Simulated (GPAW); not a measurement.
# Ga2S3 (Imm2) in GPAW: band structure with LDA

Aim: the band structure of Ga2S3 with LDA.

Program: GPAW 26.7.0. These are calculated values, not measurements. Logs are shortened: lines on timing, memory, paths and dates and some standing lists are left out, and cuts for length are marked. The log counts tension as positive stress, the text compression.

### Step 1. The crystal as given

Symmetry: Imm2, No. 44, orthorhombic system. The conventional cell has a = 3.673 Å, b = 11.141 Å, c = 5.346 Å, α = 90.00°, β = 90.00°, γ = 90.00°. Around Ga (site symmetry m) lie 4 S at 2.20 to 2.32 Å. Around S (site symmetry mm2) lie 2 Ga at 2.20 Å. S (site symmetry m) has 3 Ga at 2.32 Å as nearest neighbours.

Measurements of this composition are mostly on another form, of space group No. 9.

### Step 2. Band structure, LDA

run.py reads:

```python
from ase import Atoms
from ase.dft.bandgap import bandgap
from ase.io import write
from ase.units import GPa
from gpaw import GPAW, PW

atoms = Atoms(['Ga', 'Ga', 'S', 'S', 'S'],
              cell=[[-1.83633776, 5.57061928, 2.67305246],
                    [1.83633776, -5.57061928, 2.67305246],
                    [1.83633776, 5.57061928, -2.67305246]],
              scaled_positions=[[0.84831053, 0.00736566, 0.84094487],
                                [0.16642079, 0.00736566, 0.15905513],
                                [0.25182003, 0.25182003, 0.0],
                                [0.575971, 0.24172383, 0.33424717],
                                [0.90747666, 0.24172383, 0.66575283]],
              pbc=True)

calc = GPAW(mode=PW(600),
            xc='LDA',
            kpts={'size': (6, 6, 6), 'gamma': True},
            occupations={'name': 'fermi-dirac', 'width': 0.05},
            nbands=24,
            convergence={'density': 1e-05, 'energy': 1e-05},
            maxiter=150,
            txt='gpaw.txt')
atoms.calc = calc
energy = atoms.get_potential_energy()
forces = atoms.get_forces()
stress = atoms.get_stress()
calc.write('gs.gpw')
write('result.traj', atoms)
print(f'Energy: {energy:.6f} eV')
print('Forces (eV/A):')
print(forces.round(4))
print('Stress (GPa):', (stress / GPa).round(3))
print('Fermi level:', round(calc.get_fermi_level(), 4), 'eV')
print(f'Gap: {bandgap(calc)[0]:.4f} eV, direct: {bandgap(calc, direct=True)[0]:.4f} eV')

path = atoms.cell.bandpath('GXLTWRX1ZGYSW,L1Y,Y1Z', npoints=100, eps=1e-4)
bs_calc = calc.fixed_density(kpts=path, symmetry='off', nbands=42,
                             convergence={'bands': 'CBM+6.0', 'eigenstates': 1e-6}, txt='bands.txt')
bs = bs_calc.band_structure()
bs.write('bs.json')
print(f'Gap on the path: {bandgap(bs_calc)[0]:.4f} eV')
```

Potentials or basis: the program's PAW data sets (release 1.2.1) made for this functional, pw.

On the command line:

```sh
OMP_NUM_THREADS=1 python run.py
```

gpaw.txt:

```text
__  _  _
 | _ |_)|_||  |
 |__||  | ||/\| - 26.7.0

Input parameters:
  mode=PW(ecut=600.0),
  convergence={'density': 1e-05, 'energy': 1e-05},
  kpts=MonkhorstPack(size=(6, 6, 6), gamma=True),
  maxiter=150,
  nbands=24,
  occupations=Occupations(name='fermi-dirac', width=0.05),
  xc=XC(name='LDA')

Diagonalizing LCAO Hamiltonian
Converting LCAO to pw mode

            S
             Ga
         S

       S
        Ga

Atoms  # Å, Bohr magnetons
|   | symbol |         x |        y |        z |    initial magnetic moments |
|---|--------|-----------|----------|----------|-----------------------------|
| 0 |     Ga | -0.000000 | 9.369167 | 0.039378 | ( 0.0000,  0.0000,  0.0000) |
| 1 |     Ga | -0.000000 | 1.772071 | 0.039378 | ( 0.0000,  0.0000,  0.0000) |
| 2 |      S |  0.000000 | 0.000000 | 1.346256 | ( 0.0000,  0.0000,  0.0000) |
| 3 |      S | -0.000000 | 3.723927 | 1.292281 | ( 0.0000,  0.0000,  0.0000) |
| 4 |      S | -0.000000 | 7.417311 | 1.292281 | ( 0.0000,  0.0000,  0.0000) |

Unit cell  # Å
| periodic |         x |         y |         z |  lengths |     angles |
|----------|-----------|-----------|-----------|----------|------------|
|      yes | -1.836338 |  5.570619 |  2.673052 | 6.445863 | 146.895899 |
|      yes |  1.836338 | -5.570619 |  2.673052 | 6.445863 |  60.413335 |
|      yes |  1.836338 |  5.570619 | -2.673052 | 6.445863 | 131.000063 |

Number of symmetries: 4
Symmetry operations  # r_c * U_cc + t_c -> r_c
|   | kind |            matrix            |
|---|------|------------------------------|
| 0 |  σ   |  1, 1, 1,  0, 0,-1,  0,-1, 0 |
| 1 |  E   |  1, 0, 0,  0, 1, 0,  0, 0, 1 |
| 2 |  C2  |  0, 1, 0,  1, 0, 0, -1,-1,-1 |
| 3 |  σ   |  0, 0,-1,  1, 1, 1, -1, 0, 0 |

BZ-sampling:
  Number of BZ points: 216
  Number of IBZ points: 46

  Monkhorst-Pack size: [6, 6, 6]
  Monkhorst-Pack shift: [0.08333333333333333, 0.08333333333333333, 0.08333333333333333]

K-points  # in reciprocal-cell coordinates
|     |                                coordinates |     weight |
|-----|--------------------------------------------|------------|
|   0 | (  0.00000000,   0.00000000,   0.00000000) | 0.00462963 |
|   1 | (  0.16666667,  -0.16666667,  -0.16666667) | 0.00925926 |
|   2 | (  0.16666667,  -0.16666667,   0.00000000) | 0.01851852 |
|   3 | (  0.16666667,  -0.16666667,   0.16666667) | 0.00925926 |
|   4 | (  0.16666667,   0.00000000,  -0.16666667) | 0.01851852 |
|   5 | (  0.16666667,   0.00000000,   0.00000000) | 0.01851852 |
|   6 | (  0.16666667,   0.16666667,  -0.16666667) | 0.00925926 |
|   7 | (  0.33333333,  -0.33333333,  -0.33333333) | 0.00925926 |
|   8 | (  0.33333333,  -0.33333333,  -0.16666667) | 0.01851852 |
|   9 | (  0.33333333,  -0.33333333,   0.00000000) | 0.01851852 |
| ... |                                            |            |
|  45 | (  0.50000000,   0.50000000,   0.50000000) | 0.00462963 |

Plane wave coefficients: 3678
Cutoff: 600.0 eV

Spin-components: 1 (collinear spins)
Bands:           24
Projectors:      25
Spin-degeneracy: 2
Datatype:        complex128

Parallelization:
  kpt:    1
  domain: 1
  band:   1

Density:
  Valence electrons: 24.0
  Components: 1
  Grid points: [40 40 40]
  Charge: 0.0  # |e|

Potential:
  Grid points: [40 40 40]

species:
  Ga:
    name:    Gallium
    Z:       31.0
    valence: 3
    core:    28
    charge:  0.0  # [|e|]
    compensation charges:
      type: gauss
      rc: 0.37  # [Å]
      lmax: 2
    cutoffs:
      filter: 2.06  # [Å]
      core: 4.17  # [Å]
    projectors
    | kind |    occ | energy [eV] | rcut [Å] |
    |------|--------|-------------|----------|
    |   4s |  2.000 |      -9.167 |    1.164 |
    |   4p |  1.000 |      -2.734 |    1.164 |
    |    s |        |      18.045 |    1.164 |
    |    p |        |      24.478 |    1.164 |
    |    d |        |       0.000 |    1.164 |

    Using partial waves for Ga as LCAO basis

  S:
    name:    Sulfur
    Z:       16.0
    valence: 6
    core:    10
    charge:  0.0  # [|e|]
    compensation charges:
      type: gauss
      rc: 0.24  # [Å]
      lmax: 2
    cutoffs:
      filter: 1.77  # [Å]
      core: 1.66  # [Å]
    projectors
    | kind |    occ | energy [eV] | rcut [Å] |
    |------|--------|-------------|----------|
    |   3s |  2.000 |     -17.278 |    0.974 |
    |   3p |  4.000 |      -7.106 |    0.979 |
    |    s |        |       9.933 |    0.974 |
    |    p |        |      20.105 |    0.979 |
    |    d |        |       0.000 |    0.900 |

    Using partial waves for S as LCAO basis

Reference energy: -138089.864036  # eV

eigensolver:
  PPCG
  Converge bands: occupied
  niter=2

density mixing:
  MSR1-Mixer
  Pratt-step length: 0.05
  Maximum mixing coefficient: 0.75
  Old densities: 10
  SVD Regularization: 0.005
  Good broyden scale: 1.0
  Trust region scale: 1.0
  Backstep threshold: 4.0
  History deletion threshold: 6.0
  Fourier metric: weight=20.0, sigma=0.015

occupation numbers:
  Fermi-Dirac:
    width: 0.0500  # eV

poisson solver:
  ecut: 4800.0  # eV

xc functional:
  name: None

convergence criteria:
[... 6 lines left out ...]
|iter     | |      energy | eigst |  dens |
|---------|-|-------------|-------|-------|
|iter:   1| |  -25.209734 | -0.13 |       |
|iter:   2| |  -25.066114 | -1.82 | -0.91 |
|iter:   3| |  -24.455642 | -1.63 | -0.95 |
|iter:   4| |  -24.428845 | -2.75 | -1.49 |
|iter:   5| |  -24.427326 | -3.95 | -1.94 |
|iter:   6| |  -24.427153 | -4.68 | -2.42 |
|iter:   7| |  -24.427158c| -5.82 | -3.12 |
|iter:   8| |  -24.427156c| -6.61 | -3.52 |
|iter:   9| |  -24.427156c| -7.97c| -4.25 |
|iter:  10| |  -24.427156c| -8.06c| -4.73 |
|iter:  11| |  -24.427156c| -8.65c| -5.47c|

Converged in 11 steps
Energy contributions relative to reference atoms: (reference = -138089.864036)

Energy contributions:
  Kinetic:          49.947891
  Coulomb:         -45.904447
  Zero:              0.325672
  External:          0.000000
  Xc:              -28.796272
  Entropy:          -0.000000
  Spinorbit:         0.000000
  ----------------------------
  Free energy:     -24.427156
  Extrapolated:    -24.427156

dipole moment: (-21.341634, 29.052940, -5.807939)  # |e|*Ang

Fermi level: 4.604
Eigenvalues  # (at kpt = [0.000, 0.000, 0.000])
| band index |      eig [eV] | occ [0-2] |
|------------|---------------|-----------|
|          0 |       -10.441 |     2.000 |
|        ... |               |           |
|          4 |        -0.877 |     2.000 |
|          5 |        -0.316 |     2.000 |
|          6 |        -0.295 |     2.000 |
|          7 |         0.789 |     2.000 |
|          8 |         1.674 |     2.000 |
|          9 |         2.813 |     2.000 |
[... 8 lines left out ...]
|         18 |        10.550 |     0.000 |
|         19 |        11.196 |     0.000 |
|        ... |               |           |
|         23 |        14.186 |     0.000 |

Gap: 1.270 eV
Transition (v -> c):
  (s=0, k=45, n=11, [0.50, 0.50, 0.50]) -> (s=0, k=0, n=12, [0.00, 0.00, 0.00])
Direct/indirect transitions are different
Direct gap: 1.404 eV
Transition at: (s=0, k=0, n=11, [0.00, 0.00, 0.00])

Forces  # eV/Ang
|        x |        y |        z |
|----------|----------|----------|
| -0.00000 | -0.13020 | -0.06725 |  # Ga   0
| -0.00000 |  0.13020 | -0.06725 |  # Ga   1
|  0.00000 |  0.00000 |  0.29863 |  # S    2
| -0.00000 |  0.08963 | -0.08209 |  # S    3
|  0.00000 | -0.08963 | -0.08209 |  # S    4

Stress tensor  # eV/Ang^3
|        x |        y |        z |
|----------|----------|----------|
| 0.008612 | 0.000000 | 0.000000 |
| 0.000000 | 0.004392 | 0.000000 |
| 0.000000 | 0.000000 | 0.004590 |

# Writing to gs.gpw (mode='')
```

Wall time 5.7 min (1 thread of Arm Neoverse V2, shared host); peak memory 0.69 GiB.

What came out:

```
Free energy             : -24.4272 eV
Pressure                : -0.9 GPa
Largest force           : 0.299 eV/Å
Band gap on the k mesh  : 1.27 eV, indirect (least direct gap 1.40 eV)
Band gap along the path : 1.27 eV, indirect (least direct gap 1.40 eV)
```

Forces in eV/Å, atoms in the order of the input:
```
Ga   0.000 -0.130 -0.067
Ga   0.000  0.130 -0.067
S    0.000  0.000  0.299
S    0.000  0.090 -0.082
S    0.000 -0.090 -0.082
```

Stress tensor (GPa, compression positive):
```
-1.38  0.00  0.00
 0.00 -0.70  0.00
 0.00  0.00 -0.74
```

Levels at the corners of the path, in eV from the valence-band top:
| point | band 8 | band 9 | band 10 | band 11 | band 12 | band 13 | band 14 | band 15 | band 16 | band 17 |
| --- | --- | --- | --- | --- | --- | --- | --- | --- | --- | --- |
| Γ | -3.14 | -2.26 | -1.12 | -1.04 | -0.13 | 1.27 | 2.43 | 3.98 | 5.02 | 5.10 |
| X | -3.42 | -2.92 | -2.43 | -1.88 | -1.81 | 2.29 | 2.67 | 2.68 | 3.03 | 4.94 |
| L | -3.51 | -3.12 | -2.13 | -1.68 | -1.55 | 2.36 | 2.95 | 4.20 | 4.59 | 5.26 |
| T | -3.53 | -3.33 | -2.05 | -1.61 | -1.31 | 2.07 | 3.05 | 4.35 | 4.87 | 5.65 |
| W | -3.96 | -2.65 | -2.41 | -1.80 | -1.35 | 2.42 | 3.04 | 4.43 | 4.72 | 5.30 |
| R | -3.53 | -2.59 | -2.58 | -2.12 | -1.88 | 2.22 | 2.34 | 3.20 | 3.88 | 5.20 |
| X1 | -3.42 | -2.92 | -2.43 | -1.88 | -1.81 | 2.29 | 2.67 | 2.68 | 3.03 | 4.94 |
| Z | -3.02 | -2.25 | -2.05 | -2.00 | 0.00 | 2.00 | 2.26 | 2.31 | 4.75 | 5.11 |
| Γ | -3.14 | -2.26 | -1.12 | -1.04 | -0.13 | 1.27 | 2.43 | 3.98 | 5.02 | 5.10 |
| Y | -2.91 | -2.39 | -1.82 | -1.45 | -0.18 | 1.68 | 2.08 | 2.94 | 5.07 | 5.31 |
| S | -2.77 | -2.60 | -2.08 | -1.62 | -0.25 | 1.79 | 2.51 | 3.73 | 4.55 | 5.32 |
| W | -3.96 | -2.65 | -2.41 | -1.80 | -1.35 | 2.42 | 3.04 | 4.43 | 4.72 | 5.30 |
| L1 | -3.51 | -3.12 | -2.13 | -1.68 | -1.55 | 2.36 | 2.95 | 4.20 | 4.59 | 5.26 |
| Y | -2.91 | -2.39 | -1.82 | -1.45 | -0.18 | 1.68 | 2.08 | 2.94 | 5.07 | 5.31 |
| Y1 | -2.91 | -2.39 | -1.82 | -1.45 | -0.18 | 1.68 | 2.08 | 2.94 | 5.07 | 5.31 |
| Z | -3.02 | -2.25 | -2.05 | -2.00 | 0.00 | 2.00 | 2.26 | 2.31 | 4.75 | 5.11 |

Caveat: the program warned that so skewed a cell can give wrong results.
